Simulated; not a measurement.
Crystal: AlCu.

```
Cu Al
1.0
     4.05572    0.00000    0.00000
     2.01030    5.98666    0.00000
     2.02130    2.08932    5.61687
Cu Al
5 5
Direct
  0.10905 0.22745 0.55437
  0.89095 0.77255 0.44563
  0.26030 0.75849 0.72417
  0.73970 0.24151 0.27583
  0.00000 0.00000 0.00000
  0.37683 0.00623 0.23941
  0.62317 0.99377 0.76059
  0.15485 0.53952 0.15042
  0.84515 0.46048 0.84958
  0.50000 0.50000 0.50000
```

The cell comes from a database or a generator and needn't be the stable form of this composition.

```yaml
Program: an electronic-structure code
Task: single point
Functional: PBE
Potentials_or_basis: all-electron LAPW, scalar-relativistic
Cutoff: 299 eV (chosen from the basis error)
Basis_error_allowed: 0.001 eV/atom
k_mesh: 7 × 5 × 5
Occupations: fermi-dirac, width 0.05 eV
Spin: no spin polarisation
```

On this cell: pressure 4.1 GPa; largest force 0.074 eV/Å; band gap on the k mesh none (metal or under the smearing width).

The same run follows on a disturbed copy (atoms moved at random, drawn with an rms of 0.05 Å):

```
CELL_PARAMETERS angstrom
4.05572 0.00000 0.00000
2.01030 5.98666 0.00000
2.02130 2.08932 5.61687
ATOMIC_POSITIONS crystal
Cu 0.09715 0.22239 0.56470
Cu 0.88608 0.77450 0.44687
Cu 0.25687 0.76221 0.71859
Cu 0.74202 0.23910 0.27522
Cu 0.99276 0.99859 0.99633
Al 0.37722 0.01229 0.23728
Al 0.61125 0.00091 0.76138
Al 0.16080 0.53665 0.15280
Al 0.83968 0.46447 0.84593
Al 0.50562 0.51008 0.49959
```

Q: What changes?

A: The energy (extrapolated to zero smearing) moves by +8.5 meV/atom; pressure 4.4 GPa; largest force 0.896 eV/Å; band gap on the k mesh none (metal or under the smearing width).

Forces on the atoms (eV/Å):
```
Cu   0.219  0.257 -0.566
Cu   0.240  0.078 -0.202
Cu  -0.093  0.210  0.411
Cu   0.042  0.354  0.086
Cu   0.200  0.090  0.400
Al  -0.282 -0.095 -0.074
Al   0.011 -0.167  0.040
Al  -0.065  0.027 -0.138
Al   0.161 -0.024  0.332
Al  -0.432 -0.729 -0.290
```

Stress tensor (GPa, compression positive):
```
 5.15  0.05 -0.12
 0.05  4.30 -0.05
-0.12 -0.05  3.83
```

Of two timed runs behind this (PBE single point; inputs of 10 atoms), the shorter took 90 s of wall time and the longer 3.4 min, on 8 threads of Intel Xeon Platinum 8259CL (Skylake/Cascade Lake). Launch command: `dft run input.yaml --threads 8 --pin off --max-ram 24576MiB --backend cpu --events-out ev --progress --plain --runs-dir out`. The hosts were shared, and the program was a development build.
